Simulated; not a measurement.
# YAlSi: do energies and stresses tell the same story?

These are results of DFT PBEsol, scalar-relativistic, plane waves, PAW, not measurements.

Plane waves to 420 eV, a k mesh through Γ of 10×10×6 on the computed 6-atom cell and Gaussian smearing (0.10 eV); no spin polarisation.

Relaxed cell: Cmcm, a = 3.976 Å, b = 10.198 Å, c = 5.671 Å, α = 90.00°, β = 90.00°, γ = 90.00°, 6 atoms in the primitive cell. Whether it is the stable form of this composition wasn't checked.

Energies at zero smearing and pressures from the stress tensor, at volumes with shape and atoms relaxed:
```tsv
V (Å³/atom)	E − E(first) (meV/atom)	P (GPa)
16.863	0.00	15.61
17.438	-47.02	10.75
18.013	-77.92	6.59
18.588	-95.01	3.03
19.163	-100.27	-0.02
19.738	-95.40	-2.64
20.312	-81.84	-4.87
21.079	-52.38	-7.36
```

Problem. Check P = −dE/dV between neighbouring volumes, and get the bulk modulus from the pressures alone.

Solution. With 1 eV/Å³ = 160.2 GPa:
```
middle V (Å³/atom)  −ΔE/ΔV (GPa) mean P (GPa)
            17.151        13.105        13.178
            17.725         8.609         8.670
            18.300         4.764         4.812
            18.875         1.468         1.507
            19.450        -1.358        -1.326
            20.025        -3.781        -3.754
            20.696        -6.157        -6.117
```

The two differ by 0.07 GPa at most. The mean of two end pressures misses the average over a step by about ΔV² P″/12, up to 0.06 GPa here; with that taken off 0.01 GPa remains. Around V = 19.163 Å³/atom, the two neighbours give B = −V ΔP/ΔV = 19.163 × 5.67 / 1.150 = 94.4 GPa, against B0 = 93.9 GPa from the Birch–Murnaghan fit of the energies.

Wall-clock times with 6 atoms in the input, where recorded: PBEsol cell relaxation, 25 s on one thread of AMD EPYC 9R45 (Zen 5); PBEsol fixed-volume relaxation (4 runs), 87 to 96 s each on one thread of Arm Neoverse V1; PBEsol single point, 2.7 min on one thread of Arm Neoverse V1. Launch command: `dft run input.yaml --threads 1 --pin off --max-ram 2560MiB --backend cpu --events-out ev --progress --plain --runs-dir out`. This isn't a like-for-like benchmark. The hosts were shared, so the times are rough. The program was a development build.
